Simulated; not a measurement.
Crystal: ZnGeAs2.

```
CELL_PARAMETERS angstrom
-2.83500 2.83500 5.57500
2.83500 -2.83500 5.57500
2.83500 2.83500 -5.57500
ATOMIC_POSITIONS crystal
As 0.13900 0.62500 0.01400
As 0.87500 0.86100 0.48600
As 0.61100 0.12500 0.98600
As 0.37500 0.38900 0.51400
Ge 0.25000 0.75000 0.50000
Ge 0.50000 0.50000 0.00000
Zn 0.75000 0.25000 0.50000
Zn 0.00000 0.00000 0.00000
```

Program: an electronic-structure code. Alike in all runs: task band structure; potentials or basis built-in PAW; no spin polarisation; cell as given; smearing fixed. Hardware: 2 threads of AMD EPYC 7R13 Processor (Zen 3) (shared host).

Question: Order these runs on this cell by their wall time, lowest first.
A. level PBEsol; k mesh 6 × 6 × 6; cutoff (eV) 420; level pbesol
B. level r2SCAN; k mesh 6 × 6 × 6; cutoff (eV) 500; level r2scan
C. level PBE0; k mesh 4 × 4 × 4; cutoff (eV) 420; level pbe0

Answer: A (15 s), B (31 s), C (96 s).

Not every run made on this cell is shown here.
